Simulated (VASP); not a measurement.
A run of VASP 6.6.1 is set up as follows.

The input POSCAR:

```
KMnF3
1.0
    4.1868998500      0.0000000000      0.0000000000
    0.0000000000      4.1868998500      0.0000000000
    0.0000000000      0.0000000000      4.1868998500
K Mn F
1 1 3
Direct
    0.5000000000      0.5000000000      0.5000000000
    0.0000000000      0.0000000000      0.0000000000
    0.5000000000      0.0000000000      0.0000000000
    0.0000000000      0.5000000000      0.0000000000
    0.0000000000      0.0000000000      0.5000000000
```

INCAR.step1

```
SYSTEM = KMnF3
PREC = Accurate
ENCUT = 520
ISMEAR = 0
SIGMA = 0.05
LREAL = .FALSE.
LASPH = .TRUE.
NELM = 150
ISPIN = 2
MAGMOM = 0 0 0 0 0
NUPDOWN = 0.0
LMAXMIX = 4
LDAU = .TRUE.
LDAUTYPE = 2
LDAUL = -1 2 -1
LDAUU = 0 2.5 0
LDAUJ = 0 0 0
NBANDS = 34
GGA = PE
ALGO = Normal
EDIFF = 1E-4
LWAVE = .TRUE.
LCHARG = .FALSE.
```

Contents of INCAR.step2:

```
SYSTEM = KMnF3
PREC = Accurate
ENCUT = 520
EDIFF = 1E-6
ISMEAR = 0
SIGMA = 0.05
LREAL = .FALSE.
LASPH = .TRUE.
NELM = 150
ALGO = Normal
ISIF = 2
LWAVE = .FALSE.
LCHARG = .FALSE.
ISPIN = 2
MAGMOM = 0 0 0 0 0
LORBIT = 11
NUPDOWN = 0.0
LMAXMIX = 4
LDAU = .TRUE.
LDAUTYPE = 2
LDAUL = -1 2 -1
LDAUU = 0 2.5 0
LDAUJ = 0 0 0
LDAUPRINT = 1
METAGGA = R2SCAN
LMIXTAU = .TRUE.
NBANDS = 34
ISTART = 1
```

Contents of KPOINTS:

```
regular mesh
0
G
  5 5 5
  0 0 0
```

Potentials or basis: VASP PAW PBE potentials, release 64 (K_sv, Mn_pv, F).

The run is started by

```bash
$ cat potpaw_PBE.64/K_sv/POTCAR potpaw_PBE.64/Mn_pv/POTCAR potpaw_PBE.64/F/POTCAR > POTCAR
$ cp INCAR.step1 INCAR
$ mpirun -np 1 vasp_std > vasp.out
$ cp INCAR.step2 INCAR
$ mpirun -np 1 vasp_std > vasp.out
```

**Question.** Predict the pressure.

**Answer.** -9.5 GPa.

Eigenvalues of the final occupation matrices:
| site | spin | trace | eigenvalues |
| --- | --- | --- | --- |
| site 2 d | 1 | 2.53 | 0.08 0.08 0.79 0.79 0.79 |
| site 2 d | 2 | 2.53 | 0.08 0.08 0.79 0.79 0.79 |

Caveat: the PAW data sets were made with another functional, which shifts forces and pressure a little; the total moment is fixed, so each spin has its own Fermi level. The state reached can hang on the start; a lower one may exist.

Run time: the r2SCAN+U single point behind this (5 atoms in its input) needed 57 s on one MPI rank of Intel Xeon 6975P-C (Granite Rapids). The host was shared with other jobs, which can slow a run.
